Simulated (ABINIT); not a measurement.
A run of ABINIT 10.8.3 (patched build) is set up as follows.

Contents of run.abi:

```
ndtset 7
getwfk -1
scalecart1 3*0.9795861087
scalecart2 3*0.9864848297
scalecart3 3*0.9932883884
scalecart4 3*1.0000000000
scalecart5 3*1.0066227096
scalecart6 3*1.0131594038
scalecart7 3*1.0196128224

pp_dirpath "./"
pseudos "Nb.GGA_PBE-JTH.xml, N.GGA_PBE-JTH.xml"

acell 3*1.0
rprim
     5.9666591744     0.0000000000     0.0000000000
    -2.9833295871     5.1672784207     0.0000000000
     0.0000000000     0.0000000000     9.1778196414
ntypat 2
znucl 41 7
natom 3
typat 1 1 2
xred
     0.3333333333     0.6666666667     0.7475800000
     0.6666666667     0.3333333333     0.2524200000
     0.0000000000     0.0000000000     0.5000000000

ecut 707.496042 eV
pawecutdg 48.0

kptopt 1
ngkpt 10 10 6
nshiftk 1
shiftk 0.0 0.0 0.0

ixc 11

nband 20
occopt 3
tsmear 0.00183747

nstep 100
tolvrs 1.0e-9

iomode 3
prtwf 1
prtden 0
prteig 0
prtebands 0
enunit 1
```

Potentials or basis: JTH PAW PBE v2.0.

Launch:

```bash
$ abinit run.abi > log 2>&1
```

Task: Estimate the bulk modulus at fixed shape and positions.

Result: 254 GPa.

Task: Estimate the pressure derivative of the bulk modulus.

Result: 4.3.

Energy against volume, from the lowest point:
| volume (Å³/atom) | energy (meV/atom) |
| --- | --- |
| 13.138 | 25.01 |
| 13.418 | 7.33 |
| 13.697 | 0.00 |
| 13.977 | 1.95 |
| 14.257 | 12.24 |
| 14.536 | 29.99 |
| 14.816 | 54.45 |

Caveat: pressures at fixed basis lie under the slope of the energies; the cell was scaled at fixed shape and fractional positions, which overstates the stiffness of a crystal with free parameters, most of all of layers and chains.

Timing: the PBE equation of state behind this (3 atoms in its input) took 9.9 min of wall time on one thread of Arm Neoverse V1. The host was shared with other jobs.
